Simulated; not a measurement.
Crystal: KFeF3.

```xyz
5
Lattice="4.1198 0.0000 0.0000 0.0000 4.1198 0.0000 0.0000 0.0000 4.1198" Properties=species:S:1:pos:R:3 pbc="T T T"
Fe    0.0000    0.0000    0.0000
K     2.0599    2.0599    2.0599
F     0.0000    0.0000    2.0599
F     0.0000    2.0599    0.0000
F     2.0599    0.0000    0.0000
```

- Program: an electronic-structure code
- Task: relaxation of cell and atoms
- Functional: RPBE
- Potentials or basis: built-in PAW
- Cutoff: 420 eV (not typed: the program's choice for these potentials)
- k mesh: 5 × 5 × 5
- Occupations: fermi-dirac, width 0.05 eV
- Spin: collinear spin, ferromagnetic start
- Starting moments: [3.0, 0.0, 0.0, 0.0, 0.0] μB

At the start: volume 13.98 Å³/atom.

Question: How do energy, volume and symmetry change on relaxing?

Answer: It ends after 8 steps and the volume is 15.29 Å³/atom (+9.3 %); space group Pm-3m (No. 221, to 0.05 Å); moment 4.00 μB per cell.

The path:
```
step  energy change (eV)  largest force (eV/Å)  volume (Å³)
   1              0.0000                0.0000        69.92
   2             -0.0829                0.0000        73.52
   3             -0.0913                0.0000        75.47
   4             -0.0909                0.0000        75.63
   5             -0.1166                0.0000        75.63
   6             -0.1164                0.0000        76.33
   7             -0.1160                0.0000        76.46
   8             -0.1189                0.0000        76.46
```

Final structure:
```
Fe K F
1.0
     4.24437    0.00000    0.00000
     0.00000    4.24437    0.00000
     0.00000    0.00000    4.24437
Fe K F
1 1 3
Direct
  0.00000 0.00000 0.00000
  0.50000 0.50000 0.50000
  0.00000 0.00000 0.50000
  0.00000 0.50000 0.00000
  0.50000 0.00000 0.00000
```

Caveat: the plane-wave basis is chosen anew once the cell has moved, so the energies of steps on either side of that aren't comparable; the pressure holds a Pulay correction of +0.4 GPa for the finite cutoff; a cell with one magnetic atom can't hold antiferromagnetic order, which such compounds often take; the PAW data sets come from PBE, with cores solved anew for the run's functional, which leaves a small shift of forces and pressure.

Time and hardware: the RPBE cell relaxation behind this (5 atoms in its input) took 32 s of wall time on 2 threads of AMD EPYC 7571, with a peak memory of 0.4 GiB. Command: `dft run input.yaml --threads 2 --pin off --max-ram 5632MiB --backend cpu --events-out ev --progress --plain --runs-dir out`. The host was shared with other jobs. The program was a development build.
